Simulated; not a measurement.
Ti3Sn under changes of volume

One of the cells (17.958 Å³/atom); the others are scaled copies at fixed shape and fractional positions:

```
CELL_PARAMETERS angstrom
4.15693 0.00000 0.00000
0.00000 4.15693 0.00000
0.00000 0.00000 4.15693
ATOMIC_POSITIONS crystal
Sn 0.00000 0.00000 0.00000
Ti 0.00000 0.50000 0.50000
Ti 0.50000 0.00000 0.50000
Ti 0.50000 0.50000 0.00000
```

Measurements of this composition are mostly on another form, of space group No. 194.

- Program: an electronic-structure code
- Functional: LDA
- Potentials or basis: built-in PAW
- Cutoff: 420 eV (not typed: the program's choice for these potentials)
- k mesh: 7 × 7 × 7
- Occupations: fermi-dirac, width 0.05 eV
- Spin: no spin polarisation

| volume (Å³/atom) | energy over the lowest point (meV/atom) | pressure (GPa) |
| --- | --- | --- |
| 16.881 | 0.00 | -0.5 |
| 17.240 | 4.09 | -3.1 |
| 17.599 | ? | ? |
| 17.958 | 28.40 | -7.6 |
| 18.317 | 47.57 | -9.5 |
| 18.676 | 70.80 | -11.2 |
| 19.035 | 97.67 | -12.7 |

Task: What does the run at 17.599 Å³/atom give?

Result: Energy over the lowest point 13.73 meV/atom; pressure -5.5 GPa.

Worked out: A Birch-Murnaghan fit of order 3 (a polynomial in V^(-2/3)) to the other rows has its minimum at 16.82 Å³/atom, just outside them, with B0 = V·E''(V) = 132 GPa and B' = 4.0. It gives 13.74 meV/atom at 17.599 Å³/atom, against the run's 13.73, and -dE/dV = -5.5 GPa, against -5.5.

Energies are extrapolated to zero smearing.

Caveats: the PAW data sets come from PBE, with cores solved anew for the run's functional, which leaves a small shift of forces and pressure.

Timing: 7 timed runs behind this (LDA single point; inputs of 4 atoms) took 1.3 to 2.2 s of wall time each (median 1.9 s), on 2 threads of AMD EPYC 7R43 (Zen 3). Launch command: `dft run input.yaml --threads 2 --pin off --max-ram 5632MiB --backend cpu --events-out ev --progress --plain --runs-dir out`. The hosts were shared, so the times are rough. The program was a development build.
